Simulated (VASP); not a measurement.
ZnO2: single point with PBE

Crystal: ZnO2.

```
Zn O
1.0
     4.95733    0.00000    0.00000
     0.00000    4.95733    0.00000
     0.00000    0.00000    4.95733
Zn O
4 8
Direct
  0.00612 0.99555 0.00263
  0.50214 0.99871 0.50586
  0.49961 0.49930 0.99951
  0.00410 0.50096 0.50392
  0.58738 0.91105 0.08046
  0.90963 0.08919 0.59478
  0.07984 0.59847 0.91633
  0.40796 0.40463 0.41463
  0.58825 0.58648 0.58473
  0.91373 0.42279 0.08767
  0.09128 0.90503 0.41635
  0.40870 0.08893 0.90073
```

The cell comes from a database or a generator and needn't be the stable form of this composition.

The cell isn't the ideal one: atoms moved at random, drawn with an rms of 0.05 Å.

```yaml
Program: VASP 6.6.1
Task: single point
Functional: PBE
Potentials_or_basis: VASP PAW PBE potentials, release 64 (Zn, O)
Cutoff: 520 eV
k_mesh: 6 × 6 × 6
Occupations: fermi-dirac, width 0.05 eV
Spin: no spin polarisation
```

- Pressure: -0.4 GPa
- Largest force: 1.034 eV/Å
- Band gap on the k mesh: 1.84 eV, indirect (least direct gap 2.06 eV)

Forces in eV/Å, atoms in the order of the input:
```
Zn  -0.265  0.402  0.117
Zn   0.047 -0.114 -0.386
Zn  -0.010  0.022  0.009
Zn  -0.180 -0.120 -0.042
O   -0.332  0.382 -0.065
O    0.584 -0.495 -0.639
O    0.647 -0.133 -0.411
O    0.360  0.431 -0.005
O   -0.251 -0.311 -0.115
O   -0.452 -0.655  0.414
O   -0.560  0.801  0.337
O    0.412 -0.211  0.785
```

Stress tensor (GPa, compression positive):
```
-0.55  1.11 -0.67
 1.11 -0.30 -0.75
-0.67 -0.75 -0.22
```

Levels at points of the mesh, in eV from the valence-band top:
```csv
k point,band 45,band 46,band 47,band 48,band 49,band 50,band 51,band 52
"(0.00, 0.00, 0.00)",-0.31,-0.23,-0.01,0.00,2.50,2.74,2.81,2.95
"(0.50, 0.00, 0.00)",-1.32,-1.22,-0.24,-0.14,2.10,2.19,2.87,3.29
"(0.00, 0.50, 0.00)",-1.36,-1.21,-0.28,-0.16,2.00,2.37,2.65,3.38
"(0.00, 0.00, 0.50)",-1.32,-1.21,-0.22,-0.16,2.05,2.32,2.77,3.37
"(0.50, 0.50, 0.00)",-1.34,-1.30,-1.22,-1.06,2.31,2.51,2.69,3.26
"(0.00, 0.50, 0.50)",-1.34,-1.27,-1.26,-1.10,2.29,2.53,2.67,3.32
"(0.50, 0.00, 0.50)",-1.34,-1.33,-1.24,-1.08,2.29,2.55,2.62,3.26
"(0.50, 0.50, 0.50)",-2.04,-1.99,-1.80,-1.77,2.73,2.99,3.14,3.88
```

Wall time 30 min on 1 thread of AMD EPYC 7571, on a shared host, peak memory 0.6 GiB.

A k mesh can miss the band edges.
